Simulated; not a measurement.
GdSe, DFT, PBE, PAW with the program's default frozen-core files, scalar-relativistic, run on 1 thread of Arm Neoverse V1 on a shared host.

The cell is COD entry 9008640, as deposited and not checked against the literature; nothing was relaxed. The listed cell was then made from it by scaling, straining or moving an atom.

Command: `dft run input.yaml --threads 1 --pin off --max-ram 3072MiB --backend cpu --events-out ev --progress --plain --runs-dir out`

```yaml
crystal:
  lattice:
    - [0.0, 2.9046098284, 2.9046098284]
    - [2.9046098284, 0.0, 2.9046098284]
    - [2.9046098284, 2.9046098284, 0.0]
  atoms:
    - { symbol: Gd, position: [0.0, 0.0, 0.0], spin: 7.0 }
    - { symbol: Se, position: [0.5, 0.5, 0.5] }
magnetization:
  spin_polarized: true
kpoints:
  mp_grid: { grid: [12, 12, 12] }
scf:
  occupations: { method: fermi_dirac, width: 0.05 }
hamiltonian:
  xc: pbe
  pseudopotentials: { kind: paw }
output:
  forces: true
  stress: true
  eigenvalues: true
  efg: { contact_densities: true }
```

Question: How large is the problem that the program sets up?

Answer: 72 irreducible k-points, 941 plane waves at Γ, 25 bands.

Question: About how long does it take?

Answer: 20 s of wall time for 12 SCF iterations. Times on shared machines scatter by tens of per cent.

Question: And the same cell and mesh by full-potential LAPW, asked for forces, stress, eigenvalues, on the same hardware?

Answer: 100 s.
